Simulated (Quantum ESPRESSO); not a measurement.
Al2O3:

```
CELL_PARAMETERS angstrom
4.43348 -2.86990 0.00000
4.43348 2.86990 0.00000
-2.18855 0.00000 4.65786
ATOMIC_POSITIONS crystal
Al 0.74202 0.92725 0.41896
Al 0.25798 0.07275 0.58104
Al 0.92725 0.74202 0.91896
Al 0.07275 0.25798 0.08104
O 0.39269 0.18062 0.35495
O 0.95736 0.04264 0.25000
O 0.81938 0.60731 0.14505
O 0.60731 0.81938 0.64505
O 0.04264 0.95736 0.75000
O 0.18062 0.39269 0.85495
```

The cell comes from a database or a generator and needn't be the stable form of this composition.

Base run:

| Item | Value |
| --- | --- |
| Program | Quantum ESPRESSO 7.5 |
| Functional | LDA |
| Potentials or basis | GBRV 1.5 LDA |
| Cutoff | 612 eV |
| Density cutoff | 4898 eV |
| k mesh | 6 × 6 × 6 |
| Occupations | fermi-dirac, width 0.05 eV |
| Spin | no spin polarisation |

Its results: band gap on the k mesh 4.42 eV, direct; pressure -6.2 GPa; largest force 0.301 eV/Å.

Q: The run is repeated on the same cell with these changes: functional from LDA to PBE; potentials or basis from GBRV 1.5 LDA to GBRV 1.5 PBE. What comes out?

A: Band gap on the k mesh 4.61 eV, direct; pressure 1.4 GPa; largest force 0.076 eV/Å.

Caveats: some levels on the path didn't converge (some runs).

Wall-clock times with 10 atoms in the input: PBE band structure, 3 min; LDA band structure, 3 min. They ran on 2 MPI ranks of Arm Neoverse V2. Each time covers all that its run computed. The hosts were shared, so the times are rough.
